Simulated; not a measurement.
Crystal: TlBi2.

```xyz
3
Lattice="5.7087 0.0000 0.0000 -2.8543 4.9438 0.0000 0.0000 0.0000 3.3938" Properties=species:S:1:pos:R:3 pbc="T T T"
Bi    0.0000    3.2959    1.6969
Bi    2.8543    1.6479    1.6969
Tl    0.0000    0.0000    0.0000
```

The cell is a database's computed one.

```yaml
Program: an electronic-structure code
Task: relaxation of cell and atoms
Functional: revPBE
Potentials_or_basis: built-in PAW
Cutoff: "420 eV (not typed: the program's choice for these potentials)"
k_mesh: 6 × 6 × 8
Occupations: fermi-dirac, width 0.05 eV
Spin: no spin polarisation
```

At the start: volume 31.93 Å³/atom.

**Question.** Where does the relaxation end?

**Answer.** It ends after 5 steps and the volume is 33.48 Å³/atom (+4.9 %); space group P6/mmm (No. 191, to 0.05 Å).

Step by step:
```tsv
step	energy change (eV)	largest force (eV/Å)	volume (Å³)
1	0.0000	0.0000	95.78
2	-0.0253	0.0000	100.69
3	-0.0256	0.0000	100.46
4	-0.0257	0.0000	100.43
5	-0.0267	0.0000	100.43
```

Final structure:
```
Bi Tl
1.0
     5.81062    0.00000    0.00000
    -2.90531    5.03214    0.00000
     0.00000    0.00000    3.43461
Bi Tl
2 1
Cartesian
  0.0000 3.3548 1.7173
  2.9053 1.6774 1.7173
  0.0000 0.0000 0.0000
```

Caveat: the plane-wave basis is chosen anew once the cell has moved, so the energies of steps on either side of that aren't comparable; the PAW data sets come from PBE, with cores solved anew for the run's functional, which leaves a small shift of forces and pressure.

Time and hardware: a run of the revPBE cell relaxation behind this (3 atoms in its input) took 22 s of wall time on one thread of Intel Xeon at 2.3 GHz, with a peak memory of 0.46 GiB. Launch command: `dft run input.yaml --threads 1 --pin off --max-ram 3584MiB --backend cpu --events-out ev --progress --plain --runs-dir out`. The host was shared, and the program was a development build.
